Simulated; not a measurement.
The system is CuO.

```xyz
8
Lattice="2.3418 -1.7113 0.0000 -1.4918 -1.7113 -5.0579 2.3418 5.1339 0.0000" Properties=species:S:1:pos:R:3 pbc="T T T"
Cu    0.0059   -0.6953   -4.8382
Cu    3.1860    2.4066   -0.2196
Cu    1.5778    2.0647   -2.6395
Cu    1.6140   -0.3534   -2.4183
O    -0.0539   -1.8744   -3.5775
O     1.3289    1.3158   -4.0093
O     0.1793   -0.6038   -1.7610
O     2.5875   -0.5489   -0.7679
```

* Program: an electronic-structure code
* Task: relaxation of cell and atoms
* Functional: r2SCAN
* Dispersion: D3(BJ)
* Potentials or basis: built-in PAW
* Cutoff: 500 eV (not typed: the program's choice for these potentials)
* k mesh: 9 × 5 × 5
* Occupations: fermi-dirac, width 0.05 eV
* Spin: no spin polarisation

At the start: volume 10.13 Å³/atom.

Task: How do energy, volume and symmetry change on relaxing?

Result: It ends after 20 steps and the volume is 10.18 Å³/atom (+0.4 %); space group C2/m (No. 12, to 0.05 Å).

The path:
```
step  energy change (eV)  largest force (eV/Å)  volume (Å³)
   1              0.0000               16.0339        81.08
   2             -3.3414                8.0945        85.99
   3             -6.2571                2.2447        87.97
   4             -7.7547                1.7174        88.80
   5             -8.8185                1.5465        89.13
   6             -9.6913                1.6589        87.15
   7            -10.4540                1.0012        84.78
   8            -11.0223                0.8414        80.62
   9            -11.2248                0.1283        81.44
  10            -11.2351                0.1120        81.44
  11            -11.2399                0.0411        81.54
  12            -11.2428                0.0461        81.44
  13            -11.2444                0.0300        81.42
  14            -11.2447                0.0025        81.42
  15            -11.2447                0.0071        81.42
  16            -11.2481                0.0075        81.42
  17            -11.2481                0.0212        81.47
  18            -11.2482                0.0056        81.43
  19            -11.2482                0.0003        81.42
  20            -11.2482                0.0003        81.42
```

Final structure:
```yaml
crystal:
  lattice:
    - [2.31980, -1.77266, 0.19058]
    - [-1.78590, -1.63106, -5.43653]
    - [2.10352, 5.02202, 0.16286]
  atoms:
    - { symbol: Cu, position: [0.25000, 0.00000, 0.25000] }
    - { symbol: Cu, position: [0.75000, 0.00000, 0.75000] }
    - { symbol: Cu, position: [0.25000, 0.50000, 0.75000] }
    - { symbol: Cu, position: [0.75000, 0.50000, 0.25000] }
    - { symbol: O, position: [0.63059, 0.76111, 0.13069] }
    - { symbol: O, position: [0.58114, 0.66076, 0.58058] }
    - { symbol: O, position: [0.91887, 0.33924, 0.91942] }
    - { symbol: O, position: [0.86941, 0.23889, 0.36930] }
```

Caveat: the plane-wave basis is chosen anew once the cell has moved, so the energies of steps on either side of that aren't comparable; the run has no spin polarisation; pairwise dispersion overbinds metals, which lowers pressure and volume; the PAW data sets come from PBE, with cores solved anew for the run's functional, which leaves a small shift of forces and pressure; the dispersion damping was fitted for another functional or another form of the correction.

The r2SCAN+D3(BJ) cell relaxation behind this (8 atoms in its input) took 18 min of wall time on 4 threads of Arm Neoverse V1, with a peak memory of 1.1 GiB. Launch command: `dft run input.yaml --threads 4 --pin off --max-ram 11264MiB --backend cpu --events-out ev --progress --plain --runs-dir out`. The host was shared, so the time is rough. The program was a development build.
